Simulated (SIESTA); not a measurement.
NiI2:

```
I Ni
1.0
     1.94600    1.12352    6.54467
    -1.94600    1.12352    6.54467
     0.00000   -2.24705    6.54467
I Ni
2 1
Direct
  0.75000 0.75000 0.75000
  0.25000 0.25000 0.25000
  0.00000 0.00000 0.00000
```

Program: SIESTA 5.4.2. Alike in all runs: task band structure; spin collinear, ferromagnetic start; cell as given; k mesh 8 × 8 × 8; smearing fermi-dirac 0.05 eV; grid cutoff 800 Ry; energy shift 0.003 Ry.

Order these runs on this cell by their pressure, lowest first.
A. level PBEsol; potentials or basis PseudoDojo 0.4 standard (PBEsol files), DZP (energy shift 0.003 Ry; two zetas on semicore shells)
B. level LDA; potentials or basis PseudoDojo 0.4 standard (LDA files), DZP (energy shift 0.003 Ry; two zetas on semicore shells)
C. level BLYP; potentials or basis PseudoDojo 0.4 standard (PBE files), DZP (energy shift 0.003 Ry; two zetas on semicore shells)

B (-5.5 GPa), A (-3.3 GPa), C (3.6 GPa).

Caveats: short orbitals over semicore shells can move pressures by several GPa; the basis of atomic orbitals isn't converged, which shifts pressures, moduli and gaps; the potentials were made for another functional, which shifts forces and pressure (some runs).

Not every run made on this cell is shown here.

Wall time of the runs with 3 atoms in the input: LDA band structure, 2.2 min on one thread of AMD EPYC 9R45 (Zen 5); PBEsol band structure, 2.8 min on one thread of AMD EPYC 9R45 (Zen 5); BLYP band structure, 4 min on one thread of Arm Neoverse V2. The times give a sense of scale, and aren't a controlled comparison. The hosts were shared with other jobs, which can slow a run.
